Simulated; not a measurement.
**Calculated with an electronic-structure code: AlAg, vacancy hop by nudged elastic band**

input.yaml:

```yaml
crystal:
  lattice:
    - [6.04234974, 5.8e-07, 1.1e-07]
    - [-3.02117537, 5.23282808, 4.0e-08]
    - [-1.51058768, 0.87213775, 9.09902899]
  atoms:
    - { symbol: Al, position: [0.18904351, 0.31310325, 0.12529156] }
    - { symbol: Al, position: [0.31027175, 0.18985434, 0.8753433] }
    - { symbol: Ag, position: [0.4352678, 0.05690996, 0.63143064] }
    - { symbol: Ag, position: [0.05082824, 0.43298551, 0.36796746] }
    - { symbol: Al, position: [0.18939901, 0.81483649, 0.12593774] }
    - { symbol: Al, position: [0.31325972, 0.68862923, 0.8763309] }
    - { symbol: Ag, position: [0.44687082, 0.55904605, 0.63720576] }
    - { symbol: Al, position: [0.6926366, 0.31228324, 0.1204533] }
    - { symbol: Al, position: [0.8149298, 0.18998378, 0.87309352] }
    - { symbol: Ag, position: [0.94762048, 0.06499838, 0.63437997] }
    - { symbol: Ag, position: [0.55637761, 0.43787308, 0.36641695] }
    - { symbol: Al, position: [0.68216073, 0.81376233, 0.1237989] }
    - { symbol: Al, position: [0.81097539, 0.68239508, 0.87881488] }
    - { symbol: Ag, position: [0.94271414, 0.55792657, 0.63258155] }
    - { symbol: Ag, position: [0.56286944, 0.93959457, 0.36469332] }
kpoints:
  mp_grid: { grid: [3, 3, 2] }
magnetization:
  spin_polarized: false
scf:
  occupations: { method: fermi_dirac, width: 0.1 }
hamiltonian:
  pseudopotentials: { kind: paw }
  xc: pbe
basis:
  ecutwfc: 420
neb:
  images: 3
  relax_end_points: true
  climbing: true
  f_tol: 0.05
  max_iterations: 40
  order_check: false
  final_atoms:
    - { symbol: Al, position: [0.18904351, 0.31310325, 0.12529156] }
    - { symbol: Al, position: [0.31027175, 0.18985434, 0.8753433] }
    - { symbol: Ag, position: [0.4352678, 0.05690996, 0.63143064] }
    - { symbol: Ag, position: [0.05082824, 0.43298551, 0.36796746] }
    - { symbol: Al, position: [0.18939901, 0.81483649, 0.12593774] }
    - { symbol: Al, position: [0.31325972, 0.68862923, 0.8763309] }
    - { symbol: Ag, position: [0.44687082, 0.55904605, 0.63720576] }
    - { symbol: Al, position: [0.6926366, 0.31228324, 0.1204533] }
    - { symbol: Al, position: [0.8149298, 0.18998378, 0.87309352] }
    - { symbol: Ag, position: [0.94762048, 0.06499838, 0.63437997] }
    - { symbol: Ag, position: [0.06166759, -0.06578886, 0.36136248] }
    - { symbol: Al, position: [0.68216073, 0.81376233, 0.1237989] }
    - { symbol: Al, position: [0.81097539, 0.68239508, 0.87881488] }
    - { symbol: Ag, position: [0.94271414, 0.55792657, 0.63258155] }
    - { symbol: Ag, position: [0.56286944, 0.93959457, 0.36469332] }
```

Launch command:

```bash
dft run input.yaml --threads 4 --pin off --max-ram 8192MiB --backend cpu --events-out ev --progress --plain --runs-dir out
```

Origin of the cell: a database entry, scaled a little.

The cell is 2×2×1 cells of AlAg with one Ag taken out; atom 11 (Ag) hops into the empty site, 3.02 Å away before the end points are relaxed. All atoms were shaken by about 0.02 Å first.

Output (shortened):

```
Warning: neb: disabling space-group detection — the band's intermediate images generally break the endpoint symmetry, so no spatial operation reduces the k-mesh or symmetrises the density, ex […]
Pseudopotentials: kind: paw
Pseudopotential: Al, paw, valence charge 3, recommended cutoff 420 eV (normal), Al.paw
Pseudopotential: Ag, paw, valence charge 19, recommended cutoff 420 eV (normal), Ag.paw
Functional definition: PBE
  exchange = pbe_x(kappa = kappa, mu = beta*pi^2/3)
  correlation = pbe_c(beta = beta)
parallel-image band execution: 3 concurrent image workers
NEB image 0
Crystal: 15 atoms, lattice volume = 287.698 Å³
Basis set: ecut = 420 eV, 5621 PW (Γ), exchange–correlation on 90×90×128 points (8 copies of the dense FFT grid, shifted against one another)
Bands: 95, of which v1, the nominal top of the filled ones, is band 79 counted from 1 (78 counted from 0)
[… 6 lines left out …]
Initial density: superposition of atomic densities (neutral atoms: chi_scale 0, normalization atom), corrected by the library's trained network
Functional: x = pbe(κ = 0.804, μ = 0.219515), c = pbe(β = 0.066725)
SCF iter   1: F=—  HF=-57433.623411 eV  Δρ=3.18e-3  dr2=1.93e-1  defer=11
SCF iter   2: F=—  HF=-57433.610681 eV  Δρ=2.99e-3  dr2=5.63e-2  defer=22
SCF iter   3: F=—  HF=-57433.598582 eV  Δρ=1.09e-3  dr2=6.69e-3  defer=22
[… 2 lines left out …]
SCF iter   6: F=—  HF=-57433.597344 eV  Δρ=1.87e-5  dr2=1.03e-6  defer=13
SCF iter   7: F=—  HF=-57433.597345 eV  Δρ=6.38e-6  dr2=1.32e-7
SCF iter   8: F=-57433.597345 eV  HF=-57433.597345 eV  Δρ=2.49e-6  dr2=1.71e-8
NEB iter   1: max|band force component| = 1.770e0 eV/Å  barrier→ = 1.0270 eV  barrier← = 1.0270 eV  Δτ_max = 0.1981 Å  (50 SCF iters)
NEB iter   2: max|band force component| = 5.662e-1 eV/Å  barrier→ = 0.5996 eV  barrier← = 0.5996 eV  Δτ_max = 0.0527 Å  (27 SCF iters)
NEB iter   3: max|band force component| = 1.449e-1 eV/Å  barrier→ = 0.5533 eV  barrier← = 0.5533 eV  CI = image 2  Δτ_max = 0.0367 Å  (24 SCF iters)
NEB iter   4: max|band force component| = 2.406e-2 eV/Å  barrier→ = 0.5469 eV  barrier← = 0.5469 eV  CI = image 2  Δτ_max = 0.0000 Å  (21 SCF iters)
--- NEB band (5 images, 4 band iterations, 122 SCF iterations, 42 more in tests of the images' electronic states and relaxations of end points) ---
  forward barrier  = 0.546906 eV
  backward barrier = 0.546907 eV
  lagrangian_above_aufbau_ev (what the smearing adds, to first order; not taken off the barriers): saddle image -0.100899 eV, end points -0.093169 and -0.093194 eV
  climbing image's point = of an order that was not read
  energies are F+E_penalty+E_count in eV, relative to image 0
  image     s (Å)  Δ vs image 0  max|band force component| (eV/Å)
      0    0.0000      0.000000                                 —
      1    0.7886      0.275140                          1.126e-2
  *   2    1.5773      0.546906                          2.406e-2
      3    2.3659      0.275195                          1.393e-2
      4    3.1545     -0.000001                                 —
```

The converged band:

```tsv
image	path over all atoms (Å)	ΔF (eV)	Ag x	y	z (Å)
0	0.00	0.000	1.50	2.62	3.32
1	0.79	0.275	1.17	1.98	3.35
2	1.58	0.547	0.78	1.29	3.37
3	2.37	0.275	0.38	0.61	3.35
4	3.15	0.000	0.00	0.00	3.31
```

Relaxed start, forces in eV/Å:

```xyz
15
Lattice="6.042 0.000 0.000 -3.021 5.233 0.000 -1.511 0.872 9.099" Properties=species:S:1:pos:R:3:forces:R:3 pbc="T T T" image=0
Al    0.004    1.702    1.152    0.000    0.000    0.000
Al    0.008    1.729    7.955   -0.001    0.000   -0.001
Ag    1.522    0.862    5.756   -0.001    0.001   -0.001
Ag   -1.508    2.624    3.312    0.001   -0.001   -0.002
Al   -1.549    4.383    1.135    0.002   -0.001    0.001
Al   -1.507    4.358    8.014    0.000    0.001    0.004
Ag    0.007    3.484    5.751    0.000    0.000    0.000
Al    3.016    1.748    1.153    0.001   -0.001    0.001
Al    3.030    1.739    7.991    0.000    0.001    0.002
Ag    4.531    0.872    5.752    0.000    0.001   -0.001
Ag    1.504    2.621    3.317    0.000    0.000   -0.002
Al    1.549    4.379    1.152    0.000   -0.001    0.000
Al    1.528    4.360    7.955    0.000    0.001    0.000
Ag    3.035    3.483    5.755   -0.001    0.001    0.000
Ag   -0.005    5.227    3.312    0.001    0.000   -0.002
```

Highest image (2), forces in eV/Å:

```xyz
15
Lattice="6.042 0.000 0.000 -3.021 5.233 0.000 -1.511 0.872 9.099" Properties=species:S:1:pos:R:3:forces:R:3 pbc="T T T" image=2
Al   -0.156    1.835    1.059   -0.024    0.014    0.006
Al    0.011    1.738    7.982    0.011   -0.006   -0.009
Ag    1.669    0.781    5.909    0.006   -0.004    0.003
Ag   -1.688    2.719    3.286    0.009   -0.005    0.002
Al   -1.611    4.460    1.174    0.011    0.004    0.006
Al   -1.506    4.350    8.006   -0.003    0.012   -0.007
Ag    0.076    3.403    5.688    0.002    0.002    0.005
Al    2.885    1.782    1.174    0.002   -0.012    0.006
Al    3.032    1.746    8.006   -0.012   -0.004   -0.007
Ag    4.643    0.849    5.688   -0.001   -0.003    0.005
Ag    0.779    1.294    3.373    0.017   -0.010   -0.005
Al    1.523    4.353    1.086   -0.012    0.007    0.001
Al    1.517    4.357    7.929    0.005   -0.003   -0.016
Ag    3.059    3.467    5.776   -0.002    0.001    0.006
Ag    0.202    5.116    3.300   -0.010    0.006    0.002
```

Relaxed end, forces in eV/Å:

```xyz
15
Lattice="6.042 0.000 0.000 -3.021 5.233 0.000 -1.511 0.872 9.099" Properties=species:S:1:pos:R:3:forces:R:3 pbc="T T T" image=4
Al    0.043    1.761    1.149    0.000    0.000   -0.002
Al    0.020    1.743    7.952    0.000   -0.001    0.001
Ag    1.528    0.866    5.753    0.000   -0.001   -0.001
Ag   -1.512    2.609    3.308    0.001    0.000    0.003
Al   -1.512    4.362    1.149    0.000    0.000    0.000
Al   -1.499    4.354    7.989   -0.001    0.001   -0.001
Ag    0.003    3.487    5.748   -0.001    0.001   -0.002
Al    2.986    1.765    1.132    0.000   -0.001    0.000
Al    3.028    1.741    8.012    0.000    0.000    0.001
Ag    4.542    0.866    5.748    0.002    0.000   -0.002
Ag   -0.003    0.002    3.313   -0.001    0.000    0.002
Al    1.518    4.316    1.149    0.000    0.000   -0.001
Al    1.521    4.344    7.952    0.001    0.001    0.001
Ag    3.036    3.477    5.753   -0.001    0.001   -0.001
Ag    0.006    5.239    3.308    0.001   -0.001    0.002
```

Barrier of this path: 0.55 eV forwards, 0.55 eV backwards, after 4 band iterations.

Caveats: no moments, though an odd count or open d shells may carry them; the k mesh is coarse if the cell is a metal; a small cell with a neutral vacancy and no spin, whose shape can make like sites unlike; the cell is held at a rescaled volume, and strain moves barriers; the hop was drawn among near neighbours and need not be the easiest path; few images and a loose tolerance, and neither the top nor the ends were tested for their order.

Time: 3 min on 4 threads of Arm Neoverse V2 (shared host), peak memory 1.5 GiB, from the program's own first density.
